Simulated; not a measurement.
RbBr: from supercell energies to defect levels (K on the Rb site)

The calculation used DFT PBE, scalar-relativistic, plane waves, PAW. Settings: 420 eV cutoff, 2×2×2 k-mesh, shifted by half a step, Gaussian smearing of 0.01 eV, collinear spin in charge +1, -1 alone.

Host crystal, relaxed:

```yaml
crystal:
  lattice:
    - [0.00000, 3.50643, 3.50643]
    - [3.50643, 0.00000, 3.50643]
    - [3.50643, 3.50643, 0.00000]
  atoms:
    - { symbol: Rb, position: [0.00000, 0.00000, 0.00000] }
    - { symbol: Br, position: [0.50000, 0.50000, 0.50000] }
```

The K on the Rb site was set at (0.000, 0.000, 0.000) of the host cell, in a supercell of 32 sites (1380 Å³), relaxed at fixed cell in each charge q. The host's Kohn–Sham gap is 4.20 eV and its static dielectric constant 5.7 (mean). For each charge: the supercell's free energy over the neutral one with q electrons exchanged at the valence band top, F(q) − F(0) + qE_v; the image-charge term; and the term that aligns the potential far from the defect with the host's.

```
 q F(q) − F(0) + qE_v (eV) image charge (eV) alignment (eV)
+1                    0.098              0.330          -0.258
 0                    0.000              0.000           0.000
-1                    4.512              0.330          -0.022
```

Task: Add the terms and find the levels between neighbouring charges, ε(q/q′) = [A(q′) − A(q)]/(q − q′), with and without the two corrections.

Result: A(q): 0.169 eV for +1, 0.000 eV for 0, 4.820 eV for -1.
```tsv
level	corrected (eV over E_v)	uncorrected (eV)
(+1/0)	-0.17	-0.10
(0/-1)	4.82	4.51
```

As a check, a point charge in a simple cubic cell of this volume has q²αe²/(2εL) = 0.324 q² eV (e² = 14.40 eV Å, α = 2.837, L = 11.13 Å); the shape of the real cell can change it somewhat. The term grows as q², so it pushes donor levels down and acceptor levels up.

Task: Which of these charges is lowest with the Fermi level at the valence band top, at mid-gap and at the conduction band bottom?

Result: The line A(q) + qE_F that lies lowest gives the charge: 0 at E_F = 0.00 eV, 0 at E_F = 2.10 eV, 0 at E_F = 4.20 eV. (+1/0) and (0/-1) fall outside this Kohn–Sham gap, so the change of charge isn't reached within it; the real gap is usually wider and may hold a localised level, while a level that comes from a carrier in the host's bands only marks the band edge and moves with it. In charge +1, -1 the cell has partly filled levels, from a carrier spread over the host's bands, a defect level that the small cell broadens into a band, or a degenerate defect level that the symmetric start can't split, so the levels beside it are doubtful. In charge +1 the extra carrier may sit in the host's bands, sampled away from their edge; a term of -0.17 eV would put the level beside it at that edge (it also undoes corrections that don't apply to a spread carrier) and isn't included above. In charge -1 the extra carrier may sit in the host's bands, sampled away from their edge; a term of -0.62 eV would put the level beside it at that edge (it also undoes corrections that don't apply to a spread carrier) and isn't included above. Charges beyond those computed could lie lower near the band edges.

Task: The neutral defect forms at 0.03 eV with atoms taken from and returned to the elements. What are the formation energies at those three Fermi levels, and what share of sites would hold the defect at 1200 K with E_F at mid-gap, if the host still stood at that temperature?

Result: E_f = E_f(0) + A(q) + qE_F = 0.03, 0.03, 0.03 eV. With E_f this low the dilute formula fails: it would go in as a solid solution, not as isolated defects, or these chemical potentials lie outside the host's range of stability. Both elements stand at their elemental potentials, a limit that the host or competing compounds often put out of reach. The small cell and the narrow Kohn–Sham gap leave errors of tenths of an eV or more.

Timing: 7 of the runs behind this needed 4.4 to 72 s of wall time each (median 11 s), on 1 to 4 threads of Arm Neoverse V1 or Arm Neoverse V2 (where recorded). Among them: PBE single point, 10 s on 4 threads; PBE relaxation (3 runs), 33 to 72 s each on 4 threads. Launch command of the longest: `dft run input.yaml --threads 4 --pin off --max-ram 6144MiB --backend cpu --events-out ev --progress --plain --runs-dir out`. This isn't a like-for-like benchmark. Some machines were shared, so the times are rough. The program was a development build.
